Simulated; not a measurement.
CdAg, DFT, PBE, all-electron LAPW, non-relativistic, run on 1 thread of Arm Neoverse V1 on a shared host.

The cell is COD entry 9008796, as deposited and not checked against the literature; nothing was relaxed.

Command: `dft run input.yaml --threads 1 --pin off --max-ram 2048MiB --backend cpu --events-out ev --progress --plain --runs-dir out`

```yaml
crystal:
  lattice:
    - [3.33, 0.0, 0.0]
    - [0.0, 3.33, 0.0]
    - [0.0, 0.0, 3.33]
  atoms:
    - { symbol: Cd, position: [0.5, 0.5, 0.5] }
    - { symbol: Ag, position: [0.0, 0.0, 0.0] }
kpoints:
  mp_grid: { grid: [12, 12, 12] }
  band_path:
    path:
      - [0.0, 0.0, 0.0]
      - [0.0, 0.5, 0.0]
      - [0.5, 0.5, 0.0]
      - [0.0, 0.0, 0.0]
      - [0.5, 0.5, 0.5]
      - [0.0, 0.5, 0.0]
      - [0.5, 0.5, 0.5]
      - [0.5, 0.5, 0.0]
    npoints: 5
scf:
  occupations: { method: fermi_dirac, width: 0.05 }
hamiltonian:
  xc: pbe
  pseudopotentials:
    kind: all_electron
    lapw: { basis_error: 0.00025 }
    relativity: none
output:
  forces: true
  stress: true
  eigenvalues: true
```

Problem. How large is the problem that the program sets up?

Solution. 84 irreducible k-points, 389 plane waves at Γ, 30 bands.

Problem. About how long does it take, and how much memory does it use?

Solution. 38 s of wall time for 10 SCF iterations, with a peak of 0.53 GiB. Times on shared machines scatter by tens of per cent.
